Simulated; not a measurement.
# MnSe (Fm-3m): equation of state

The task here is to estimate one member of a computed series from the others.

The COD entry's cell or inner coordinates are ideal or old and differ from later refinements, so a difference from it is no clean test against experiment.

Program: an electronic-structure code. Level of theory: DFT PBE, scalar-relativistic, plane waves, PAW. These are calculated values, not measurements.

Spin polarisation is switched off on purpose; where the compound carries moments, volume, stiffness and gap are then not the real material's.

## The starting structure

Symmetry: Fm-3m, No. 225, cubic system. Conventional cell: a = 4.962 Å, b = 4.962 Å, c = 4.962 Å, α = 90.00°, β = 90.00°, γ = 90.00°. Around Mn (site symmetry m-3m) lie 6 Se at 2.48 Å. Se (site symmetry m-3m) has 6 Mn at 2.48 Å as nearest neighbours.

Structure file:

```cif
data_structure
_symmetry_space_group_name_H-M 'Fm-3m'
_symmetry_Int_Tables_number 225
_cell_length_a 4.9620
_cell_length_b 4.9620
_cell_length_c 4.9620
_cell_angle_alpha 90.000
_cell_angle_beta 90.000
_cell_angle_gamma 90.000
_cell_volume 122.18
loop_
_atom_site_label
_atom_site_type_symbol
_atom_site_symmetry_multiplicity
_atom_site_Wyckoff_symbol
_atom_site_fract_x
_atom_site_fract_y
_atom_site_fract_z
_atom_site_occupancy
Mn1 Mn 4 a 0.00000 0.00000 0.00000 1
Se1 Se 4 b 0.50000 0.00000 0.00000 1
```

An earlier run at PBE left this cell at 15.272 Å³/atom and 0.00 GPa (12×12×12 mesh).

Volume factors to run: 0.980, 1.020, 0.960, 1.040.

Set-up of the first run:

input.yaml

```yaml
crystal:
  lattice:
    - [0.0, 2.4643718405, 2.4643718405]
    - [2.4643718405, 0.0, 2.4643718405]
    - [2.4643718405, 2.4643718405, 0.0]
  atoms:
    - { symbol: Mn, position: [0.0, 0.0, 0.0] }
    - { symbol: Se, position: [0.5, 0.5, 0.5] }
basis:
  ecutwfc: 420
  ecutrho_ratio: 4
kpoints:
  mp_grid: { grid: [12, 12, 12] }
hamiltonian:
  xc: pbe
scf:
  occupations: { method: gaussian, width: 0.05 }
output:
  forces: true
  stress: true
  eigenvalues: true
```

Launch:

```
dft run input.yaml --threads 1 --pin off --max-ram 2560MiB --backend cpu --events-out ev --progress --plain --runs-dir out
```

Among the steps run: Volume × 0.980; At 1.020 of the relaxed volume; Scaling the volume by 0.960; Volume × 1.040.

One of the session's tables, all rows but one given; the rest of the session is left out.

It belongs to the step «Energy and pressure against volume». 

```
volume (Å³/atom)  energy (meV/atom)  pressure (GPa)
          14.661              10.11            5.59
          14.966               2.39            2.64
          15.272               0.00            0.00
          15.577                  ?               ?
          15.883               8.97           -4.47
```

**Question.** Estimate the row for volume (Å³/atom) = 15.577.

Worked estimate for «energy (meV/atom)». A straight line through the neighbours (15.272, 0.00) and (15.883, 8.97) gives 0.00 + (8.97 − 0.00) × (15.577 − 15.272) / (15.883 − 15.272) = 4.48; a parabola fitted to 3 rows on both sides gives 2.19.

**Answer.** energy (meV/atom): 2.36; pressure (GPa): -2.36. In «energy (meV/atom)» the line misses by +2.12 and the parabola by -0.17.

Run times: 5 of the runs behind this (inputs of 2 atoms) took 1.3 to 17 s of wall time each (median 1.4 s), on one thread of Intel Xeon 6975P-C (Granite Rapids). The hosts were shared, so the times are rough. The program was a development build.
